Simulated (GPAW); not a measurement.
# InP (F-43m) in GPAW: settings compared

One crystal, InP, is run at these levels: BLYP+D4, PBE, PBEsol; tasks: relaxation of cell and atoms, single point.

Everything below comes from runs of GPAW 26.7.0. Logs are shortened: lines on timing, memory, paths and dates and some standing lists are left out, and cuts for length are marked. The log counts tension as positive stress, the text compression.

**Experimental background.**

From a printed reference work, data compilation, for a bulk crystal of InP at 1.6 K: band gap 1.4236 eV (direct).

The runs below are set against these values where they give the same quantity.

## 1. Starting point

It takes space group F-43m (No. 216, cubic). Conventional cell: a = 5.861 Å, b = 5.861 Å, c = 5.861 Å, α = 90.00°, β = 90.00°, γ = 90.00°. In (site symmetry -43m) is surrounded by 4 P at 2.54 Å. Around P (site symmetry -43m) lie 4 In at 2.54 Å.

## 2. Relaxation of cell and atoms, BLYP+D4

The input, run.py:

```python
from ase.calculators.mixing import SumCalculator
from ase.filters import FrechetCellFilter
from ase.io import read, write
from ase.optimize import LBFGS
from dftd4.ase import DFTD4
from gpaw import GPAW, PW, setup_paths

setup_paths.insert(0, '.')

atoms = read('POSCAR')

calc = GPAW(mode=PW(600),
            xc='BLYP',
            kpts={'size': (8, 8, 8), 'gamma': True},
            occupations={'name': 'fermi-dirac', 'width': 0.05},
            nbands=18,
            convergence={'density': 1e-05, 'forces': 0.0001},
            eigensolver='davidson',
            maxiter=150,
            txt='gpaw.txt')
atoms.calc = SumCalculator([calc, DFTD4(method='blyp')])
opt = LBFGS(FrechetCellFilter(atoms), trajectory='relax.traj', logfile='-')
done = opt.run(fmax=0.02, steps=60)
calc.write('gs.gpw')
write('result.traj', atoms)
print('Converged:', done)
print('Cell:', atoms.cell.cellpar().round(4))
print('Volume:', round(atoms.get_volume(), 4))
print(atoms.get_scaled_positions().round(5))
```

The input, POSCAR:

```
InP
1.0
    0.0000000000      2.9305000000      2.9305000000
    2.9305000000      0.0000000000      2.9305000000
    2.9305000000      2.9305000000      0.0000000000
In P
1 1
Direct
    0.0000000000      0.0000000000      0.0000000000
    0.7500000000      0.7500000000      0.7500000000
```

Potentials or basis: PAW data sets generated in the run's folder for this functional, pw.

Command:

```console
$ gpaw-setup -f BLYP In P
$ OMP_NUM_THREADS=1 python run.py
```

gpaw.txt:

```text
__  _  _
 | _ |_)|_||  |
 |__||  | ||/\| - 26.7.0

Input parameters:
  mode=PW(ecut=600.0),
  convergence={'density': 1e-05, 'forces': 0.0001},
  eigensolver=Davidson(niter=2),
  kpts=MonkhorstPack(size=(8, 8, 8), gamma=True),
  maxiter=150,
  nbands=18,
  occupations=Occupations(name='fermi-dirac', width=0.05),
  xc=XC(name='BLYP')

Diagonalizing LCAO Hamiltonian
Converting LCAO to pw mode

                     P

       In

Atoms  # Å, Bohr magnetons
|   | symbol |        x |        y |        z |    initial magnetic moments |
|---|--------|----------|----------|----------|-----------------------------|
| 0 |     In | 0.000000 | 0.000000 | 0.000000 | ( 0.0000,  0.0000,  0.0000) |
| 1 |      P | 4.395750 | 4.395750 | 4.395750 | ( 0.0000,  0.0000,  0.0000) |

Unit cell  # Å
| periodic |        x |        y |        z |  lengths |    angles |
|----------|----------|----------|----------|----------|-----------|
|      yes | 0.000000 | 2.930500 | 2.930500 | 4.144353 | 60.000000 |
|      yes | 2.930500 | 0.000000 | 2.930500 | 4.144353 | 60.000000 |
|      yes | 2.930500 | 2.930500 | 0.000000 | 4.144353 | 60.000000 |

Number of symmetries: 24
Symmetry operations  # r_c * U_cc + t_c -> r_c
|    | kind |            matrix            |
|----|------|------------------------------|
|  0 |  E   |  1, 0, 0,  0, 1, 0,  0, 0, 1 |
|  1 |  σ   |  1, 0, 0,  0, 0, 1,  0, 1, 0 |
|  2 |  σ   |  1, 0,-1,  0, 1,-1,  0, 0,-1 |
|  3 |  C3  |  1, 0,-1,  0, 0,-1,  0, 1,-1 |
|  4 |  C3  |  1,-1, 0,  0,-1, 1,  0,-1, 0 |
|  5 |  σ   |  1,-1, 0,  0,-1, 0,  0,-1, 1 |
|  6 |  σ   |  0, 1, 0,  1, 0, 0,  0, 0, 1 |
|  7 |  C3  |  0, 1, 0,  0, 0, 1,  1, 0, 0 |
|  8 |  C2  |  0, 1,-1,  1, 0,-1,  0, 0,-1 |
|  9 |  S4  |  0, 1,-1,  0, 0,-1,  1, 0,-1 |
| 10 |  C3  |  0, 0, 1,  1, 0, 0,  0, 1, 0 |
| 11 |  σ   |  0, 0, 1,  0, 1, 0,  1, 0, 0 |
| 12 |  S4  |  0, 0,-1,  1, 0,-1,  0, 1,-1 |
| 13 |  C3  |  0, 0,-1,  0, 1,-1,  1, 0,-1 |
| 14 |  S4  |  0,-1, 1,  1,-1, 0,  0,-1, 0 |
| 15 |  C2  |  0,-1, 1,  0,-1, 0,  1,-1, 0 |
| 16 |  C3  |  0,-1, 0,  1,-1, 0,  0,-1, 1 |
| 17 |  S4  |  0,-1, 0,  0,-1, 1,  1,-1, 0 |
| 18 |  S4  | -1, 1, 0, -1, 0, 1, -1, 0, 0 |
| 19 |  C3  | -1, 1, 0, -1, 0, 0, -1, 0, 1 |
| 20 |  C3  | -1, 0, 1, -1, 1, 0, -1, 0, 0 |
| 21 |  S4  | -1, 0, 1, -1, 0, 0, -1, 1, 0 |
[... 128 lines left out ...]
convergence criteria:
- Maximum integral of absolute [dens]ity change: 1e-05 electrons / valence electron
- Maximum change in the atomic [forces] across last 2 cycles: 0.0001 eV/Ang OR
Maximum error relative to the maximum force is below inf
- Maximum [total energy] change in last 3 cyles: 0.0005 eV / valence electron
- Maximum integral of absolute [eigenst]ate change: 4e-08 eV^2 / valence electron
maximum number of iterations: 150

SCF iterations
|iter     | |      energy | eigst |  dens |force |
|---------|-|-------------|-------|-------|------|
|iter:   1| |   -7.639287 | -0.22 |       |      |
|iter:   2| |   -7.551699 | -1.93 | -1.09 |      |
|iter:   3| |   -7.229181 | -1.70 | -1.13 |      |
|iter:   4| |   -7.227771 | -3.13 | -1.75 |      |
|iter:   5| |   -7.228109c| -3.82 | -2.19 |      |
|iter:   6| |   -7.228193c| -4.52 | -2.91 |      |
|iter:   7| |   -7.228203c| -5.40 | -3.53 |      |
|iter:   8| |   -7.228204c| -6.17 | -4.36 |      |
|iter:   9| |   -7.228204c| -6.87 | -5.06c|      |
|iter:  10| |   -7.228204c| -7.72c| -5.40c|      |
|iter:  11| |   -7.228204c| -8.20c| -5.69c|-15.59c|

Converged in 11 steps
Energy contributions relative to reference atoms: (reference = -169299.769639)

Energy contributions:
  Kinetic:          26.532171
  Coulomb:         -24.006231
  Zero:              0.087688
  External:          0.000000
  Xc:               -9.841826
  Entropy:          -0.000014
  Spinorbit:         0.000000
  ----------------------------
  Free energy:      -7.228211
  Extrapolated:     -7.228204
[... 38 lines left out ...]
Forces  # eV/Ang
|        x |        y |        z |
|----------|----------|----------|
|  0.00000 | -0.00000 |  0.00000 |  # In   0
[... 24 lines left out ...]
|   | kind |            matrix            |
|---|------|------------------------------|
| 0 |  E   |  1, 0, 0,  0, 1, 0,  0, 0, 1 |
| 1 |  σ   |  1, 0, 0,  0, 0, 1,  0, 1, 0 |
| 2 |  σ   |  0, 1, 0,  1, 0, 0,  0, 0, 1 |
| 3 |  C3  |  0, 1, 0,  0, 0, 1,  1, 0, 0 |
| 4 |  C3  |  0, 0, 1,  1, 0, 0,  0, 1, 0 |
| 5 |  σ   |  0, 0, 1,  0, 1, 0,  1, 0, 0 |

BZ-sampling:
  Number of BZ points: 512
  Number of IBZ points: 65
[... 122 lines left out ...]
convergence criteria:
- Maximum integral of absolute [dens]ity change: 1e-05 electrons / valence electron
- Maximum change in the atomic [forces] across last 2 cycles: 0.0001 eV/Ang OR
Maximum error relative to the maximum force is below inf
- Maximum [total energy] change in last 3 cyles: 0.0005 eV / valence electron
- Maximum integral of absolute [eigenst]ate change: 4e-08 eV^2 / valence electron
maximum number of iterations: 150

SCF iterations
|iter     | |      energy | eigst |  dens |force |
|---------|-|-------------|-------|-------|------|
|iter:   1| |   -7.649312 | -0.23 |       |      |
|iter:   2| |   -7.561925 | -1.94 | -1.09 |      |
|iter:   3| |   -7.241618 | -1.70 | -1.13 |      |
|iter:   4| |   -7.240392 | -3.13 | -1.75 |      |
|iter:   5| |   -7.240733c| -3.82 | -2.19 |      |
|iter:   6| |   -7.240816c| -4.52 | -2.92 |      |
|iter:   7| |   -7.240826c| -5.40 | -3.53 |      |
|iter:   8| |   -7.240827c| -6.18 | -4.37 |      |
|iter:   9| |   -7.240827c| -6.88 | -5.07c|      |
|iter:  10| |   -7.240827c| -7.72c| -5.40c|      |
|iter:  11| |   -7.240827c| -8.20c| -5.69c|-5.35c|

Converged in 11 steps
Energy contributions relative to reference atoms: (reference = -169299.769639)

Energy contributions:
  Kinetic:          25.985575
  Coulomb:         -23.570247
  Zero:              0.087767
  External:          0.000000
  Xc:               -9.743912
  Entropy:          -0.000019
  Spinorbit:         0.000000
  ----------------------------
  Free energy:      -7.240836
  Extrapolated:     -7.240827
[... 38 lines left out ...]
Forces  # eV/Ang
|        x |        y |        z |
|----------|----------|----------|
| -0.00000 | -0.00000 | -0.00000 |  # In   0
| -0.00000 | -0.00000 | -0.00000 |  # P    1

Interpolating wave functions to new cell

                     P

       In

Atoms  # Å, Bohr magnetons
|   | symbol |         x |         y |         z |    initial magnetic moments |
|---|--------|-----------|-----------|-----------|-----------------------------|
| 0 |     In | -0.000000 | -0.000000 | -0.000000 | ( 0.0000,  0.0000,  0.0000) |
| 1 |      P |  4.437799 |  4.437799 |  4.437799 | ( 0.0000,  0.0000,  0.0000) |

Unit cell  # Å
| periodic |         x |         y |         z |  lengths |    angles |
|----------|-----------|-----------|-----------|----------|-----------|
|      yes | -0.000000 |  2.958533 |  2.958533 | 4.183997 | 60.000003 |
|      yes |  2.958533 | -0.000000 |  2.958533 | 4.183997 | 60.000003 |
|      yes |  2.958533 |  2.958533 | -0.000000 | 4.183997 | 60.000003 |

Number of symmetries: 6
Symmetry operations  # r_c * U_cc + t_c -> r_c
|   | kind |            matrix            |
|---|------|------------------------------|
| 0 |  E   |  1, 0, 0,  0, 1, 0,  0, 0, 1 |
| 1 |  σ   |  1, 0, 0,  0, 0, 1,  0, 1, 0 |
| 2 |  σ   |  0, 1, 0,  1, 0, 0,  0, 0, 1 |
| 3 |  C3  |  0, 1, 0,  0, 0, 1,  1, 0, 0 |
| 4 |  C3  |  0, 0, 1,  1, 0, 0,  0, 1, 0 |
| 5 |  σ   |  0, 0, 1,  0, 1, 0,  1, 0, 0 |

BZ-sampling:
  Number of BZ points: 512
  Number of IBZ points: 65
[... 122 lines left out ...]
convergence criteria:
- Maximum integral of absolute [dens]ity change: 1e-05 electrons / valence electron
- Maximum change in the atomic [forces] across last 2 cycles: 0.0001 eV/Ang OR
Maximum error relative to the maximum force is below inf
- Maximum [total energy] change in last 3 cyles: 0.0005 eV / valence electron
- Maximum integral of absolute [eigenst]ate change: 4e-08 eV^2 / valence electron
maximum number of iterations: 150

SCF iterations
|iter     | |      energy | eigst |  dens |force |
|---------|-|-------------|-------|-------|------|
|iter:   1| |   -7.295578 |       |       |      |
|iter:   2| |   -7.292471 | -3.90 | -1.88 |      |
|iter:   3| |   -7.277063 | -3.09 | -1.91 |      |
|iter:   4| |   -7.276862 | -4.50 | -2.69 |      |
|iter:   5| |   -7.276989c| -4.37 | -2.95 |      |
|iter:   6| |   -7.277002c| -5.25 | -3.69 |      |
|iter:   7| |   -7.277002c| -6.13 | -4.41 |      |
|iter:   8| |   -7.277002c| -7.00 | -4.71 |      |
|iter:   9| |   -7.277002c| -7.95c| -5.17c|      |
|iter:  10| |   -7.277002c| -8.75c| -5.99c|-5.77c|

Converged in 10 steps
Energy contributions relative to reference atoms: (reference = -169299.769639)
[... 50 lines left out ...]
Forces  # eV/Ang
|        x |        y |        z |
|----------|----------|----------|
| -0.00000 | -0.00000 | -0.00000 |  # In   0
|  0.00000 |  0.00000 |  0.00000 |  # P    1

# Writing to gs.gpw (mode='')
```

Run time: 84 s. Hardware: 1 thread of Arm Neoverse V1, shared host; peak memory 0.25 GiB.

Results:

| Property | Result |
| --- | --- |
| Free energy | -8.4921 eV |
| Relaxed volume | 25.90 Å³/atom |
| Relaxed cell | a = 4.184 Å, b = 4.184 Å, c = 4.184 Å, α = 60.00°, β = 60.00°, γ = 60.00° |
| Space group after relaxing (to 0.05 Å) | F-43m (No. 216) |
| Energy gained by relaxing | 4.5 meV/atom |
| Ionic steps | 3 |
| Pressure after relaxing | 0.1 GPa |
| Band gap on the k mesh | 0.43 eV, direct |
| Dispersion energy per atom | -0.608 eV |

The path:
```
step  energy change (eV)  largest force (eV/Å)  pressure (GPa)  volume (Å³)
   1              0.0000                0.0000            1.92        50.33
   2             -0.0035                0.0000            1.48        50.66
   3             -0.0091                0.0000            0.06        51.79
```

Final structure:
```xyz
2
Lattice="0.0000 2.9585 2.9585 2.9585 0.0000 2.9585 2.9585 2.9585 0.0000" Properties=species:S:1:pos:R:3 pbc="T T T"
In    0.0000    0.0000    0.0000
P     4.4378    4.4378    4.4378
```

Caveat: the real-space grid changes only in steps as the cell moves; spin-orbit coupling is left out, which moves the levels of the heavy elements.

(Continued in part 2 of 2.)
